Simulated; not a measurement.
# Ti2SnC (P6_3/mmc): band structure with LDA

Aim: the band structure of Ti2SnC with LDA.

All numbers are computed with an electronic-structure code; they aren't measurements. Logs are shortened: lines on timing, memory, paths and dates and some standing lists are left out, and cuts for length are marked.

### Step 1. The structure

The structure is hexagonal, space group P6_3/mmc (No. 194). The conventional cell has a = 3.170 Å, b = 3.170 Å, c = 13.695 Å, α = 90.00°, β = 90.00°, γ = 120.00°. Sn (site symmetry -6m2) is surrounded by 6 Ti at 2.95 Å and 6 Sn at 3.17 Å. Ti (site symmetry 3m) has 3 C at 2.14 Å as nearest neighbours. C (site symmetry -3m) is surrounded by 6 Ti at 2.14 Å.

The cell comes from a database or a generator and needn't be the stable form of this composition.

### Step 2. Band structure, LDA

The input, input.yaml:

```yaml
crystal:
  lattice:
    - [3.170173017, 0.0, 0.0]
    - [-1.5850865085, 2.7454503671, 0.0]
    - [0.0, 0.0, 13.6952021]
  atoms:
    - { symbol: Sn, position: [0.6666666667, 0.3333333333, 0.25] }
    - { symbol: Sn, position: [0.3333333333, 0.6666666667, 0.75] }
    - { symbol: Ti, position: [0.6666666667, 0.3333333333, 0.91865634] }
    - { symbol: Ti, position: [0.6666666667, 0.3333333333, 0.58134366] }
    - { symbol: Ti, position: [0.3333333333, 0.6666666667, 0.41865634] }
    - { symbol: Ti, position: [0.3333333333, 0.6666666667, 0.08134366] }
    - { symbol: C, position: [0.0, 0.0, 0.5] }
    - { symbol: C, position: [0.0, 0.0, 0.0] }
hamiltonian:
  xc: lda
  pseudopotentials: { kind: paw }
kpoints:
  mp_grid: { grid: [10, 10, 2] }
  band_path:
    path:
      - [[0.0, 0.0, 0.0], [0.5, 0.0, 0.0], [0.3333333333, 0.3333333333, 0.0], [0.0, 0.0, 0.0], [0.0, 0.0, 0.5], [0.5, 0.0, 0.5], [0.3333333333, 0.3333333333, 0.5], [0.0, 0.0, 0.5]]
      - [[0.5, 0.0, 0.5], [0.5, 0.0, 0.0]]
      - [[0.3333333333, 0.3333333333, 0.0], [0.3333333333, 0.3333333333, 0.5]]
    npoints: 10
scf:
  occupations: { method: fermi_dirac, width: 0.05 }
  n_extra_bands: 20
output:
  forces: true
  stress: true
  eigenvalues: true
  fatbands: true
```

Potentials or basis: built-in PAW.

Run with:

```
> dft run input.yaml --threads 4 --pin off --max-ram 11264MiB --backend cpu --events-out ev --progress --plain --runs-dir out
```

The program printed:

```text
Warning: RAYON_NUM_THREADS=4 ignored (pool sized by the plan → 4); use --threads N
scf.n_extra_bands = 20 over 42 filled bands (N_el = 84.0): the run solves 62 bands
Engine: dft, aarch64-unknown-linux-gnu
Pseudopotentials: kind: paw
Pseudopotential: Sn, paw, valence charge 14, recommended cutoff 420 eV (normal), Sn.paw
Pseudopotential: Ti, paw, valence charge 12, recommended cutoff 420 eV (normal), Ti.paw
Pseudopotential: C, paw, valence charge 4, recommended cutoff 420 eV (normal), C.paw
Functional definition: SPW92
  exchange = slater_x
  correlation = pw_c
Crystal: 8 atoms, lattice volume = 119.197 Å³
Basis set: ecut = 420 eV, 2361 PW (Γ)
Bands: 62, of which v1, the nominal top of the filled ones, is band 42 counted from 1 (41 counted from 0)
Symmetry: 24 space group operations
Space group: P63/mmc (ITA 194), of the structure as read, at distance tolerance 4.9e-5 Å
k-points: 28 of 200
Non-local potential: Sn, projectors of the file, l = 0: 2, l = 1: 2, l = 2: 2, l = 3: 2
Non-local potential: Ti, projectors of the file, l = 0: 3, l = 1: 2, l = 2: 3, l = 3: 1
Non-local potential: C, projectors of the file, l = 0: 2, l = 1: 2, l = 2: 1
PAW form: soft (Blöchl's): semilocal exchange-correlation on the pseudo side does not see the compensation charge
PAW frozen core: Sn, regenerated for the run's functional, and the local potential with it (the file was generated under x = pbe(κ = 0.804, μ = 0.2195149727645171), c = pbe(β = 0.06672455060314922))
PAW frozen core: Ti, regenerated for the run's functional, and the local potential with it (the file was generated under x = pbe(κ = 0.804, μ = 0.2195149727645171), c = pbe(β = 0.06672455060314922))
PAW frozen core: C, regenerated for the run's functional, and the local potential with it (the file was generated under x = pbe(κ = 0.804, μ = 0.2195149727645171), c = pbe(β = 0.06672455060314922))
PAW one-centre angular grid: Sn, 590 points (default); XC on 64 Gauss nodes
PAW one-centre angular grid: Ti, 590 points (default); XC on 64 Gauss nodes
PAW one-centre angular grid: C, 110 points (default); XC on 64 Gauss nodes
Initial density: superposition of atomic densities (neutral atoms: chi_scale 0, normalization atom), corrected by the library's trained network
Initial wavefunctions: pseudopotential atomic-orbital guess
Functional: x = slater, c = lda
SCF iter   1: F=—  HF=-22052.847700 eV  |F-HF|=—  |Δ(HF+E_count)|=         —  Δρ=7.31e-3  dr2=3.60e-2  ethr=1.77e-3  ⟨swp⟩=6.0  Hψ=7239  notcnv=0  defer=46
preconditioner: auto → Kerker (q_TF=auto, 2.574 Å⁻¹)  [metal: Δε(μ)=0.042 eV  Ē_g=13.729 eV  σ=0.050 eV  W_gap=0.21  n_scr=40 (ndim 8)  ℏωp=24.5 eV  f_vac=0.000  D(μ)=4.26/eV (n_scr^D=40)]
SCF iter   2: F=—  HF=-22052.840472 eV  |F-HF|=—  |Δ(HF+E_count)|=   7.23e-3  Δρ=3.93e-3  dr2=1.18e-2  ethr=4.28e-5  ⟨swp⟩=1.2  Hψ=2033  notcnv=0  defer=132
SCF iter   3: F=—  HF=-22052.838099 eV  |F-HF|=—  |Δ(HF+E_count)|=   2.37e-3  Δρ=7.05e-4  dr2=6.76e-4  ethr=1.41e-5  ⟨swp⟩=2.0  Hψ=1704  notcnv=0  defer=132
SCF iter   4: F=—  HF=-22052.837975 eV  |F-HF|=—  |Δ(HF+E_count)|=   1.24e-4  Δρ=1.42e-4  dr2=5.06e-5  ethr=8.05e-7  ⟨swp⟩=2.0  Hψ=1719  notcnv=0  defer=132
SCF iter   5: F=—  HF=-22052.837965 eV  |F-HF|=—  |Δ(HF+E_count)|=   9.58e-6  Δρ=3.07e-5  dr2=4.70e-6  ethr=6.02e-8  ⟨swp⟩=2.0  Hψ=2206  notcnv=0  defer=132
SCF iter   6: F=—  HF=-22052.837965 eV  |F-HF|=—  |Δ(HF+E_count)|=   7.30e-7  Δρ=1.13e-5  dr2=3.56e-7  ethr=5.59e-9  ⟨swp⟩=2.0  Hψ=1705  notcnv=0  defer=132
SCF iter   7: F=-22052.837964 eV  HF=-22052.837964 eV  |F-HF|=1.79e-8  |Δ(HF+E_count)|=   8.49e-8  Δρ=2.32e-6  dr2=1.98e-8  ethr=1.19e-10  ⟨swp⟩=8.7  Hψ=6584  notcnv=0
SCF 1 converged in 7 iterations: F = -22052.837964 eV  dr2 = 1.98e-8
NSCF: frozen V_eff on 93 k-points
SCF converged after 7 iterations
Free energy (F): -22052.837964 eV
Harris-Foulkes:  -22052.837964 eV  (|F-HF|=1.79e-8)
Internal energy: -22052.805999 eV  (E = F + TS)
E sigma→0 (E₀):  -22052.821982 eV
Entropy (-TS):   -0.031966 eV (-3.996 meV/atom)
Fermi energy:    14.041349 eV
--- Per-component energies (eV) ---
  E_band       = -627.393385
  E_kinetic    = 1649.090882
  E_local      = -4697.059596  (includes V_loc(G=0)·N_el)
  E_nonlocal   = 43.550328
  E_hartree    = 2299.813202
  E_xc         = -1245.973605
  E_vxc        = -810.308544  (∫ρ·V_xc dr)
  E_paw        = -12169.088270  (= ΣΔE_a)
  E_vpaw       = -1412.289925  (= ΣTr[D̂ρ^β])
  E_aug_tail   = 0.000431  (compensation charges beyond the density's cutoff)
  E_ewald      = -7935.418634
  E_core_change = 2.279263  (= ΣΔE_core)
  E_smearing   = -0.031966  (= −TS)
  E_closure    = -0.000000  (closes the sum)
  Σ components = -22052.837964   (vs F -22052.837964, Δ=0.00e0)
--- Forces (eV/Å), atoms counted from 1 ---
  atom   1  Sn     0.00000000    -0.00000000     0.00000000
  atom   2  Sn    -0.00000000     0.00000000     0.00000000
  atom   3  Ti    -0.00000000    -0.00000000     0.37619556
  atom   4  Ti     0.00000000    -0.00000000    -0.37619556
  atom   5  Ti     0.00000000     0.00000000     0.37619556
  atom   6  Ti     0.00000000     0.00000000    -0.37619556
  atom   7  C      0.00000000    -0.00000000     0.00000000
  atom   8  C      0.00000000    -0.00000000    -0.00000000
  max |Σ_I F_I| component: 1.48e-16 eV/Å
--- Stress (GPa, compression-positive) ---
       -8.234207       0.000000       0.000000
        0.000000      -8.234207       0.000000
        0.000000       0.000000      -7.530665
  P = ⅓ Tr σ = -7.9997 GPa (-79.997 kbar)
--- Band table (eV; the first three rows and the last of 28) ---
  k-point 0: bands = ["-42.3811", "-42.3811", "-42.3056", "-42.3055", "-19.2108", "-19.2074", "-18.8428", "-18.8391", "-18.7986", "-18.7986", "-18.7986", "-18.7986", "-18.7372", "-18.7372", "-18.7371", "-18.7371", "-7.4160", "-7.4160", "-7.4160", "-7.4160", "-7.3197", "-7.3194", "-7.1806", "-7.1806", "-7.1806", "-7.1806", "2.3485", "2.8771", "3.1563", "3.9686", "8.1192", "9.3004", "10.3589", "11.2041", "11.2041", "11.2285", "11.2285", "11.5623", "14.3258", "14.3258", "14.3352", "14.3352", "14.3616", "14.5219", "15.2077", "15.2077", "15.3470", "15.3470", "16.1445", "16.1445", "16.1617", "16.1617", "17.3549", "17.7888", "18.3301", "19.3879", "19.3879", "19.7903", "19.7903", "20.0384", "21.3842", "22.4818"]
  k-point 1: bands = ["-42.3811", "-42.3811", "-42.3055", "-42.3055", "-19.2091", "-19.2091", "-18.8410", "-18.8410", "-18.7986", "-18.7986", "-18.7986", "-18.7986", "-18.7372", "-18.7372", "-18.7372", "-18.7372", "-7.4160", "-7.4160", "-7.4160", "-7.4160", "-7.3195", "-7.3195", "-7.1806", "-7.1806", "-7.1806", "-7.1806", "2.5183", "2.5183", "3.6476", "3.6476", "8.5935", "8.5935", "11.0762", "11.0762", "11.2163", "11.2163", "11.2163", "11.2163", "14.3306", "14.3306", "14.3306", "14.3306", "14.4501", "14.4501", "15.2755", "15.2755", "15.2755", "15.2755", "16.1534", "16.1534", "16.1534", "16.1534", "17.4865", "17.4865", "19.1109", "19.1109", "19.5807", "19.5807", "19.5807", "19.5807", "22.4121", "22.4121"]
  k-point 2: bands = ["-42.3764", "-42.3763", "-42.3041", "-42.3040", "-19.2026", "-19.1996", "-18.8707", "-18.8680", "-18.8092", "-18.8091", "-18.8015", "-18.8007", "-18.7579", "-18.7578", "-18.7386", "-18.7385", "-7.4216", "-7.4216", "-7.3923", "-7.3923", "-7.3033", "-7.3030", "-7.1942", "-7.1941", "-7.1837", "-7.1837", "2.5306", "3.0021", "3.3562", "4.0785", "8.3352", "9.4798", "10.1522", "10.9910", "11.2391", "11.2601", "11.3690", "11.6392", "14.0799", "14.1249", "14.2866", "14.4084", "14.4360", "14.5150", "14.8619", "15.1594", "15.1607", "15.3332", "16.1909", "16.2062", "16.2306", "16.2618", "17.4881", "18.0982", "18.5905", "18.9842", "19.3536", "19.5896", "19.7762", "20.3817", "20.7836", "21.2673"]
  k-point 27: bands = ["-42.3120", "-42.3120", "-42.3024", "-42.3024", "-19.1058", "-19.1058", "-19.0779", "-19.0779", "-19.0342", "-19.0342", "-18.8761", "-18.8761", "-18.8367", "-18.8367", "-18.8256", "-18.8256", "-7.3448", "-7.3448", "-7.2881", "-7.2881", "-7.2749", "-7.2749", "-7.2617", "-7.2617", "-7.1408", "-7.1408", "4.2987", "4.2987", "8.0712", "8.0712", "9.8072", "9.8072", "10.2799", "10.2799", "10.6137", "10.6137", "11.2948", "11.2948", "11.7982", "11.7982", "12.1726", "12.1726", "13.9649", "13.9649", "14.6027", "14.6027", "15.7326", "15.7326", "15.9597", "15.9597", "16.1632", "16.1632", "16.8102", "16.8102", "17.5694", "17.5694", "18.0687", "18.0687", "18.5830", "18.5830", "19.3548", "19.3548"]
```

Run time: 11 s. Hardware: 4 threads of Arm Neoverse V1, shared host; peak memory 0.66 GiB.

What came out:

* Free energy: -22052.8380 eV
* Pressure: -8.0 GPa
* Largest force: 0.376 eV/Å
* Band gap on the k mesh: none (metal or under the smearing width)

Forces on the atoms (eV/Å):
```
Sn   0.000  0.000  0.000
Sn   0.000  0.000  0.000
Ti   0.000  0.000  0.376
Ti   0.000  0.000 -0.376
Ti   0.000  0.000  0.376
Ti   0.000  0.000 -0.376
C    0.000  0.000  0.000
C    0.000  0.000  0.000
```

Stress tensor (GPa, compression positive):
```
-8.23  0.00  0.00
 0.00 -8.23  0.00
 0.00  0.00 -7.53
```

Levels at the corners of the path, in eV from the Fermi level:
```
point  band 39  band 40  band 41  band 42  band 43  band 44  band 45  band 46
    Γ     0.28     0.28     0.29     0.29     0.32     0.48     1.17     1.17
    M    -2.06    -1.97    -1.58    -1.56     1.11     1.18     1.49     1.86
    K    -2.79    -2.11    -1.87    -1.87    -0.62     0.69     0.74     0.74
    Γ     0.28     0.28     0.29     0.29     0.32     0.48     1.17     1.17
    A     0.29     0.29     0.29     0.29     0.41     0.41     1.23     1.23
    L    -2.01    -2.01    -1.57    -1.57     1.31     1.31     1.40     1.40
    H    -2.48    -2.48    -1.85    -1.85    -0.08    -0.08     0.64     0.64
    A     0.29     0.29     0.29     0.29     0.41     0.41     1.23     1.23
    L    -2.01    -2.01    -1.57    -1.57     1.31     1.31     1.40     1.40
    M    -2.06    -1.97    -1.58    -1.56     1.11     1.18     1.49     1.86
    K    -2.79    -2.11    -1.87    -1.87    -0.62     0.69     0.74     0.74
    H    -2.48    -2.48    -1.85    -1.85    -0.08    -0.08     0.64     0.64
```

Caveat: spin-orbit coupling is left out, which moves the levels of the heavy elements; the PAW data sets come from PBE, with cores solved anew for the run's functional, which leaves a small shift of forces and pressure.
